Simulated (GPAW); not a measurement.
Set up this calculation in GPAW 26.7.0, as an ASE script.

```yaml
Task: band structure
Functional: LDA
Potentials_or_basis: PAW data sets generated in the run's folder for this functional
Cutoff: 800 eV
Basis: pw
k_mesh: 5 × 5 × 5
Occupations: fermi-dirac, width 0.05 eV
Spin: no spin polarisation
Maxiter: 150
Band_path: GXMGRX,MR
Band_points: 60
```

The structure of Cu2O (Cuprite) lies in Cu2O.cif:

```cif
data_Cu2O
_cell_length_a 4.26000000
_cell_length_b 4.26000000
_cell_length_c 4.26000000
_cell_angle_alpha 90.00000000
_cell_angle_beta 90.00000000
_cell_angle_gamma 90.00000000
_space_group_name_H-M_alt 'P1'
_space_group_name_Hall 'P 1'
_space_group_IT_number 1
loop_
_space_group_symop_operation_xyz
'x,y,z'
loop_
_atom_site_label
_atom_site_type_symbol
_atom_site_symmetry_multiplicity
_atom_site_Wyckoff_symbol
_atom_site_fract_x
_atom_site_fract_y
_atom_site_fract_z
_atom_site_occupancy
Cu1 Cu 1 a 0.7500000000 0.2500000000 0.7500000000 1
Cu2 Cu 1 a 0.7500000000 0.7500000000 0.2500000000 1
Cu3 Cu 1 a 0.2500000000 0.7500000000 0.7500000000 1
Cu4 Cu 1 a 0.2500000000 0.2500000000 0.2500000000 1
O1 O 1 a 0.5000000000 0.5000000000 0.5000000000 1
O2 O 1 a 0.0000000000 0.0000000000 0.0000000000 1
```

One way to write it, as run:

run.py

```python
from ase.dft.bandgap import bandgap
from ase.io import read, write
from ase.units import GPa
from gpaw import GPAW, PW, setup_paths

setup_paths.insert(0, '.')

atoms = read('Cu2O.cif')

calc = GPAW(mode=PW(800),
            xc='LDA',
            kpts={'size': (5, 5, 5), 'gamma': True},
            occupations={'name': 'fermi-dirac', 'width': 0.05},
            nbands=51,
            convergence={'density': 1e-05, 'energy': 1e-05},
            maxiter=150,
            txt='gpaw.txt')
atoms.calc = calc
energy = atoms.get_potential_energy()
forces = atoms.get_forces()
stress = atoms.get_stress()
calc.write('gs.gpw')
write('result.traj', atoms)
print(f'Energy: {energy:.6f} eV')
print('Forces (eV/A):')
print(forces.round(4))
print('Stress (GPa):', (stress / GPa).round(3))
print('Fermi level:', round(calc.get_fermi_level(), 4), 'eV')
print(f'Gap: {bandgap(calc)[0]:.4f} eV, direct: {bandgap(calc, direct=True)[0]:.4f} eV')

path = atoms.cell.bandpath('GXMGRX,MR', npoints=60, eps=1e-4)
bs_calc = calc.fixed_density(kpts=path, symmetry='off', nbands=72,
                             convergence={'bands': 'CBM+6.0', 'eigenstates': 1e-6}, txt='bands.txt')
bs = bs_calc.band_structure()
bs.write('bs.json')
print(f'Gap on the path: {bandgap(bs_calc)[0]:.4f} eV')
```

Potentials or basis: PAW data sets generated in the run's folder for this functional, pw.

Run with:

```bash
$ gpaw-setup -f LDA Cu O
$ OMP_NUM_THREADS=1 python run.py
```

Results of the run:

```
Pressure                : -7.0 GPa
Band gap on the k mesh  : 0.54 eV, direct
Band gap along the path : 0.54 eV, direct
```

Caveat: with these Cu and Au data sets, volumes or pressures lay over 1.5 % or 2 GPa off other programs in two to four cells of ten.

Wall time 78 s on 1 thread of AMD EPYC 9R45 96-Core Processor (Zen 5) (shared host), peak memory 0.61 GiB.
